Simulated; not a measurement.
# HgS (Fm-3m): relaxation of cell and atoms with B3LYP

Aim: the relaxation of cell and atoms of HgS with B3LYP.

Program: an electronic-structure code. These are calculated values, not measurements. Logs are shortened: lines on timing, memory, paths and dates and some standing lists are left out, and cuts for length are marked.

## (1) The crystal as given

It takes space group Fm-3m (No. 225, cubic). The conventional cell has a = 5.582 Å, b = 5.582 Å, c = 5.582 Å, α = 90.00°, β = 90.00°, γ = 90.00°. Hg (site symmetry m-3m) has 6 S at 2.79 Å as nearest neighbours. Around S (site symmetry m-3m) lie 6 Hg at 2.79 Å.

Measurements of this composition are mostly on another form, of space group No. 152.

## (2) Relaxation of cell and atoms, B3LYP

File input.yaml:

```yaml
crystal:
  lattice:
    - [0.0, 2.790765, 2.790765]
    - [2.790765, 0.0, 2.790765]
    - [2.790765, 2.790765, 0.0]
  atoms:
    - { symbol: Hg, position: [0.0, 0.0, 0.0] }
    - { symbol: S, position: [0.5, 0.5, 0.5] }
hamiltonian:
  xc: b3lyp
  pseudopotentials: { kind: paw }
kpoints:
  mp_grid: { grid: [4, 4, 4] }
scf:
  occupations: { method: fermi_dirac, width: 0.05 }
output:
  forces: true
  stress: true
  write_density: true
  write_potential: true
  elf: true
  volumetric_format: npy
relax:
  f_tol: 0.01
  max_steps: 40
  cell: { stress_tol: 0.05 }
```

Potentials or basis: built-in PAW.

Started as:

```
$ dft run input.yaml --threads 2 --pin off --max-ram 5632MiB --backend cpu --events-out ev --progress --plain --runs-dir out
```

The program printed:

```text
Warning: RAYON_NUM_THREADS=2 ignored (pool sized by the plan → 2); use --threads N
Engine: dft, aarch64-unknown-linux-gnu
Pseudopotentials: kind: paw
Pseudopotential: Hg, paw, valence charge 20, recommended cutoff 420 eV (normal), Hg.paw
Pseudopotential: S, paw, valence charge 6, recommended cutoff 420 eV (normal), S.paw
Functional definition: B3LYP
  parameter a0 = 0.2
  parameter ax = 0.72
  parameter ac = 0.81
  exchange = (1 - a0 - ax)*slater_x + ax*b88_x + a0*exact_x
  correlation = (1 - ac)*vwn_rpa_c + ac*lyp_c
Crystal: 2 atoms, lattice volume = 43.471 Å³
Basis set: ecut = 420 eV, 869 PW (Γ), exchange–correlation on 54×54×54 points (8 copies of the dense FFT grid, shifted against one another)
Bands: 17, of which v1, the nominal top of the filled ones, is band 13 counted from 1 (12 counted from 0)
Symmetry: 48 space group operations
Space group: Fm-3m (ITA 225), of the structure as read, at distance tolerance 3.5e-5 Å
k-points: 8 of 64
Non-local potential: Hg, projectors of the file, l = 0: 3, l = 1: 2, l = 2: 2, l = 3: 1
Non-local potential: S, projectors of the file, l = 0: 2, l = 1: 2, l = 2: 2
PAW form: soft (Blöchl's): semilocal exchange-correlation on the pseudo side does not see the compensation charge
PAW frozen core: Hg, regenerated for the run's functional, and the local potential with it (the file was generated under x = pbe(κ = 0.804, μ = 0.2195149727645171), c = pbe(β = 0.06672455060314922))
PAW frozen core: S, regenerated for the run's functional, and the local potential with it (the file was generated under x = pbe(κ = 0.804, μ = 0.2195149727645171), c = pbe(β = 0.06672455060314922))
PAW one-centre angular grid: Hg, 590 points (default); XC on 64 Gauss nodes
PAW one-centre angular grid: S, 110 points (default); XC on 64 Gauss nodes
Initial density: superposition of atomic densities (neutral atoms: chi_scale 0, normalization atom), corrected by the library's trained network
Initial wavefunctions: pseudopotential atomic-orbital guess
Functional: x = 0.1 slater + 0.9 b88, c = 0.19 vwn_rpa + 0.81 lyp, warm-up for x = 0.08 slater + 0.72 b88 + 0.2 exact, c = 0.19 vwn_rpa + 0.81 lyp
SCF iter   1: F=—  HF=-14733.833085 eV  |F-HF|=—  |Δ(HF+E_count)|=         —  Δρ=8.10e-3  dr2=3.84e-2  ethr=1.77e-3  ⟨swp⟩=8.8  Hψ=601  notcnv=0
preconditioner: auto → none  [insulator: Δε(μ)=1.211 eV  Ē_g=11.356 eV  σ=0.050 eV  W_gap=0.56  n_scr=14 (ndim 8)  ℏωp=23.9 eV  f_vac=0.009  D(μ)=1.50/eV (n_scr^D=14)]
SCF iter   2: F=—  HF=-14733.822144 eV  |F-HF|=—  |Δ(HF+E_count)|=   1.09e-2  Δρ=2.64e-3  dr2=5.34e-3  ethr=1.48e-4  ⟨swp⟩=3.2  Hψ=343  notcnv=0  defer=2
iter 3 solved again at ethr=1.35e-6 eV; its pass at ethr=2.05e-5 eV (dr2=3.50e-4 eV) is discarded
SCF iter   3: F=—  HF=-14733.820654 eV  |F-HF|=—  |Δ(HF+E_count)|=   1.49e-3  Δρ=1.18e-3  dr2=3.52e-4  ethr=1.35e-6  ⟨swp⟩=2.0  Hψ=542  notcnv=0
SCF iter   4: F=—  HF=-14733.820588 eV  |F-HF|=—  |Δ(HF+E_count)|=   6.58e-5  Δρ=3.10e-4  dr2=2.81e-5  ethr=1.35e-6  ⟨swp⟩=2.0  Hψ=242  notcnv=0
SCF iter   5: F=—  HF=-14733.820588 eV  |F-HF|=—  |Δ(HF+E_count)|=   3.79e-7  Δρ=5.43e-5  dr2=4.08e-7  ethr=1.08e-7  ⟨swp⟩=3.0  Hψ=279  notcnv=0
SCF iter   6: F=—  HF=-14733.820588 eV  |F-HF|=—  |Δ(HF+E_count)|=   3.31e-7  Δρ=7.62e-6  dr2=2.83e-8  ethr=1.57e-9  ⟨swp⟩=3.0  Hψ=312  notcnv=0
SCF iter   7: F=—  HF=-14733.820588 eV  |F-HF|=—  |Δ(HF+E_count)|=   3.00e-9  Δρ=1.51e-6  dr2=9.20e-10  ethr=1.09e-10  ⟨swp⟩=3.0  Hψ=268  notcnv=0
SCF iter   8: F=-14733.820588 eV  HF=-14733.820588 eV  |F-HF|=1.09e-11  |Δ(HF+E_count)|=  2.36e-11  Δρ=1.59e-7  dr2=8.74e-12  ethr=3.54e-12  ⟨swp⟩=3.2  Hψ=293  notcnv=0
SCF 1 converged in 8 iterations: F = -14733.820588 eV  dr2 = 8.74e-12
Initial density: handed on by an earlier stage of this run
Initial wavefunctions: those handed on with the density
Functional: x = 0.08 slater + 0.72 b88 + 0.2 exact, c = 0.19 vwn_rpa + 0.81 lyp
Frozen-core exchange: fock
iter 1 solved again at ethr=4.05e-5 eV; its pass at ethr=1.00e-1 eV (dr2=1.05e-2 eV) is discarded
SCF iter   1: F=—  HF=-14735.088756 eV  |F-HF|=—  |Δ(HF+E_count)|=         —  Δρ=7.06e-3  dr2=1.16e-2  ethr=4.05e-5  ⟨swp⟩=4.0  Hψ=629  notcnv=0
preconditioner: auto → none  [insulator: Δε(μ)=2.071 eV  Ē_g=13.446 eV  σ=0.050 eV  W_gap=0.50  n_scr=14 (ndim 8)  ℏωp=23.9 eV  f_vac=0.014  D(μ)=1.26/eV (n_scr^D=14)]
SCF iter   2: F=—  HF=-14735.085160 eV  |F-HF|=—  |Δ(HF+E_count)|=   3.60e-3  Δρ=3.04e-3  dr2=2.67e-3  ethr=3.97e-5  ⟨swp⟩=3.0  Hψ=292  notcnv=0
SCF iter   3: F=—  HF=-14735.084834 eV  |F-HF|=—  |Δ(HF+E_count)|=   3.26e-4  Δρ=1.20e-3  dr2=1.40e-3  ethr=5.37e-6  ⟨swp⟩=2.4  Hψ=246  notcnv=0
SCF iter   4: F=—  HF=-14735.084774 eV  |F-HF|=—  |Δ(HF+E_count)|=   5.97e-5  Δρ=1.64e-4  dr2=1.22e-3  ethr=7.95e-7  ⟨swp⟩=3.0  Hψ=272  notcnv=0
[... 134 lines left out ...]
Frozen-core exchange: fock
iter 1 solved again at ethr=1.01e-8 eV; its pass at ethr=1.00e-1 eV (dr2=2.63e-6 eV) is discarded
SCF iter   1: F=—  HF=-14735.103593 eV  |F-HF|=—  |Δ(HF+E_count)|=         —  Δρ=3.61e-4  dr2=2.17e-6  ethr=1.01e-8  ⟨swp⟩=12.2  Hψ=988  notcnv=0
preconditioner: auto → none  [insulator: Δε(μ)=2.071 eV  Ē_g=13.956 eV  σ=0.050 eV  W_gap=0.50  n_scr=14 (ndim 8)  ℏωp=23.5 eV  f_vac=0.019  D(μ)=1.26/eV (n_scr^D=14)]
SCF iter   2: F=—  HF=-14735.104242 eV  |F-HF|=—  |Δ(HF+E_count)|=   6.49e-4  Δρ=1.79e-4  dr2=4.72e-7  ethr=8.35e-9  ⟨swp⟩=3.0  Hψ=272  notcnv=0
SCF iter   3: F=—  HF=-14735.104460 eV  |F-HF|=—  |Δ(HF+E_count)|=   2.18e-4  Δρ=1.92e-5  dr2=5.48e-8  ethr=1.81e-9  ⟨swp⟩=3.0  Hψ=270  notcnv=0
iter 4 solved again at ethr=2.28e-12 eV; its pass at ethr=2.07e-10 eV (dr2=5.94e-10 eV) is discarded
SCF iter   4: F=—  HF=-14735.104462 eV  |F-HF|=—  |Δ(HF+E_count)|=   1.91e-6  Δρ=3.72e-6  dr2=1.41e-9  ethr=2.28e-12  ⟨swp⟩=2.2  Hψ=584  notcnv=0
SCF iter   5: F=—  HF=-14735.104462 eV  |F-HF|=—  |Δ(HF+E_count)|=   8.65e-8  Δρ=5.95e-7  dr2=8.27e-10  ethr=2.28e-12  ⟨swp⟩=3.0  Hψ=315  notcnv=0
SCF iter   6: F=—  HF=-14735.104462 eV  |F-HF|=—  |Δ(HF+E_count)|=   1.59e-7  Δρ=3.74e-6  dr2=4.32e-9  ethr=1.45e-12 (applied; sched 1.00e-12)  ⟨swp⟩=4.8  Hψ=460  notcnv=0
SCF iter   7: F=-14735.104435 eV  HF=-14735.104462 eV  |F-HF|=2.75e-5  |Δ(HF+E_count)|=   1.91e-9  Δρ=2.10e-7  dr2=1.58e-11  ethr=1.21e-12 (applied; sched 1.00e-12)  ⟨swp⟩=4.0  Hψ=387  notcnv=0
SCF 14 converged in 7 iterations: F = -14735.104435 eV  dr2 = 1.58e-11
hybrid outer 1: dexx = +1.578e-6 eV, tail = 1.84e-8 eV
Frozen-core exchange: fock
SCF iter   1: F=—  HF=-14735.104436 eV  |F-HF|=—  |Δ(HF+E_count)|=         —  Δρ=2.62e-6  dr2=2.42e-9  ethr=3.54e-10  ⟨swp⟩=9.4  Hψ=513  notcnv=0
SCF iter   2: F=—  HF=-14735.104436 eV  |F-HF|=—  |Δ(HF+E_count)|=   5.67e-9  Δρ=9.25e-7  dr2=3.90e-11  ethr=9.25e-12  ⟨swp⟩=3.0  Hψ=295  notcnv=0
SCF iter   3: F=-14735.104436 eV  HF=-14735.104436 eV  |F-HF|=4.95e-10  |Δ(HF+E_count)|=   4.61e-9  Δρ=2.83e-7  dr2=1.05e-11  ethr=1.00e-12  ⟨swp⟩=2.2  Hψ=244  notcnv=0
SCF 15 converged in 3 iterations: F = -14735.104436 eV  dr2 = 1.05e-11
  Residual-converged pass: ⟨swp⟩=4.0  Hψ=372  notcnv=0  max |occ|·‖R‖ = 8.9e-9 eV (tolerance 1.0e-8 eV)  dr2=1.05e-11  dr2_onsite=6.52e-14  max |Δocc| = 5.3e-14
hybrid outer 2: dexx = +2.126e-10 eV, tail = 2.54e-11 eV, Δε = 8.61e-5 eV (about 2.70e-6 eV left of the loop's levels)
relax step   5: F+E_penalty+E_count = -14735.10443636 eV  Δ(F+E_penalty+E_count) = -7.184e-4 eV  max|allowed force component| = 7.560e-31 eV/Å  Δτ_max = 0.0000 Å  P = +0.000 GPa  Ω = 45.012 Å³  stress off target by 4.43e-4 GPa  SCF on the basis re-selected at this cell (its energy is not comparable with the rows above)  (10 SCF iters)
basis re-selected at this cell: Δ(F+E_penalty+E_count) = -7.184e-4 eV, ΔP = -0.005 GPa vs the last step (what re-selecting the basis moved, of the pressure what is left beyond the Pulay correction that the steps carried, after the strain that the cell walked since its last selection, with what the two solves' SCF thresholds leave and, on support functions, any second-order correction that the steps lacked; it is no measure of the basis error at this ecutwfc). This SCF's stress stands 4.43e-4 GPa from its target on what of the cell is left free (relax.cell.stress_tol is 5.00e-2 GPa) and its largest allowed force component is 7.56e-31 eV/Å (relax.f_tol is 1.00e-2 eV/Å): within both
hybrid SCF converged: 2 outer / 10 inner (+0 warm-up), last move |dexx| = 2.13e-10 eV, tail = 2.54e-11 eV
Stability not checked: this state was not tested for a lower state beside it, because the functional holds exact exchange (a hybrid, or Hartree-Fock), whose exchange loop this test does not read (fock_operator; see scf.lower_state_search)
Free energy (F): -14735.104436 eV
Frozen-core exchange: fock
Harris-Foulkes:  -14735.104436 eV  (|F-HF|=4.95e-10)
Internal energy: -14735.095615 eV  (E = F + TS)
E sigma→0 (E₀):  -14735.100026 eV
Entropy (-TS):   -0.008821 eV (-4.411 meV/atom)
Fermi energy:    9.462977 eV
--- Per-component energies (eV) ---
  E_band       = -501.108010
  E_kinetic    = 708.103248
  E_local      = -3100.331119  (includes V_loc(G=0)·N_el)
  E_nonlocal   = 103.804480
  E_hartree    = 1317.358105
  E_xc         = -257.637499
  E_vxc        = -281.272749  (∫ρ·V_xc dr)
  E_exx        = -79.465903  (= α·E_x^exact, valence–valence)
  E_paw        = -10543.278131  (= ΣΔE_a)
  E_vpaw       = -407.197204  (= ΣTr[D̂ρ^β])
  E_aug_tail   = 0.000915  (compensation charges beyond the density's cutoff)
  E_ewald      = -2882.287664
  E_core_change = -1.362047  (= ΣΔE_core)
  E_smearing   = -0.008821  (= −TS)
  E_closure    = -0.000000  (closes the sum)
  Σ components = -14735.104436   (vs F -14735.104436, Δ=0.00e0)
--- Forces (eV/Å), atoms counted from 1 ---
  atom   1  Hg     0.00000000    -0.00000000     0.00000000
  atom   2  S      0.00000000    -0.00000000    -0.00000000
  max |Σ_I F_I| component: 5.85e-30 eV/Å
--- Stress (GPa, compression-positive) ---
        0.000443      -0.000000      -0.000000
       -0.000000       0.000443      -0.000000
       -0.000000      -0.000000       0.000443
  P = ⅓ Tr σ = 0.0004 GPa (0.004 kbar)
--- Band table (eV; the first three rows and the last of 8) ---
  k-point 0: bands = ["-108.8065", "-56.2052", "-56.2052", "-56.2052", "-4.8167", "2.1343", "2.1343", "2.1419", "2.1419", "2.1419", "7.9770", "7.9770", "7.9770", "8.7140", "20.3220"]
  k-point 1: bands = ["-108.8066", "-56.2058", "-56.2053", "-56.2053", "-4.3423", "1.8686", "1.8686", "1.9897", "2.2814", "2.2814", "5.0196", "8.6005", "8.6005", "12.3450", "16.7029"]
  k-point 2: bands = ["-108.8065", "-56.2063", "-56.2054", "-56.2054", "-3.7319", "1.5341", "1.6319", "1.6319", "2.4276", "2.4276", "3.9034", "9.4627", "9.4627", "13.7337", "15.1228"]
  k-point 7: bands = ["-108.8065", "-56.2057", "-56.2055", "-56.2055", "-3.8011", "1.8360", "2.1237", "2.1237", "2.5216", "2.9126", "5.5396", "5.9207", "5.9207", "12.2718", "16.8485"]
  guard bands above this table: 2 of the run's 17 bands. The solve was not asked for them (output.publish_guard_bands: true or output.eigenvalues: true publishes all)
--- Relaxed structure (4 steps of the walk, 4 accepted, 1 SCFs on fresh bases) ---
  F+E_penalty+E_count = -14735.10443636 eV   max|allowed force component| = 7.560e-31 eV/Å   (the final SCF, on the basis selected at the relaxed cell)
  cell:  # Å, volume = 45.0119 Å³
    - [-5.77210113101454e-35, 2.8233574580614054, 2.8233574580614054]
    - [2.8233574580614054, -1.0218718001594505e-34, 2.8233574580614054]
    - [2.8233574580614054, 2.8233574580614054, 3.7550394806801653e-34]
  atoms:
    - { symbol: Hg, position: [8.266921719369167e-36, -1.258009826859628e-35, -1.4017823785015288e-35] }
    - { symbol: S, position: [0.5, 0.5, 0.5] }
```

It took 23 s on 2 threads of Arm Neoverse V2, shared host; peak memory 0.65 GiB.

Results:

| Item | Value |
| --- | --- |
| Free energy | -14735.1044 eV |
| Relaxed volume | 22.51 Å³/atom |
| Relaxed cell | a = 3.993 Å, b = 3.993 Å, c = 3.993 Å, α = 60.00°, β = 60.00°, γ = 60.00° |
| Space group after relaxing (to 0.05 Å) | Fm-3m (No. 225) |
| Energy gained by relaxing | 5.7 meV/atom |
| Ionic steps | 5 |
| Pressure after relaxing | 0.0 GPa |
| Band gap on the k mesh | none (metal or under the smearing width) |

Step by step:
```csv
step,energy change (eV),largest force (eV/Å),volume (Å³)
1,0.0000,0.0000,43.47
2,-0.0050,0.0000,46.13
3,-0.0107,0.0000,45.09
4,-0.0108,0.0000,45.01
5,-0.0115,0.0000,45.01
```

Final structure:
```xyz
2
Lattice="0.0000 2.8234 2.8234 2.8234 0.0000 2.8234 2.8234 2.8234 0.0000" Properties=species:S:1:pos:R:3 pbc="T T T"
Hg    0.0000    0.0000    0.0000
S     2.8234    2.8234    2.8234
```

Levels at points of the mesh, in eV from the Fermi level:
| k point | band 10 | band 11 | band 12 | band 13 | band 14 | band 15 |
| --- | --- | --- | --- | --- | --- | --- |
| (0.00, 0.00, 0.00) | -7.32 | -1.49 | -1.49 | -1.49 | -0.75 | 10.86 |
| (0.00, 0.00, -0.50) | -7.04 | -5.56 | 0.00 | 0.00 | 4.27 | 5.66 |
| (0.00, -0.50, -0.50) | -6.37 | -4.60 | -2.70 | -2.70 | -1.45 | 7.95 |

Caveat: the k mesh is coarse (spacing up to 0.49 Å⁻¹), so the values aren't converged, least of all with exact exchange; the plane-wave basis is chosen anew once the cell has moved, so the energies of steps on either side of that aren't comparable; the PAW data sets come from PBE, with cores solved anew for the run's functional, which leaves a small shift of forces and pressure.
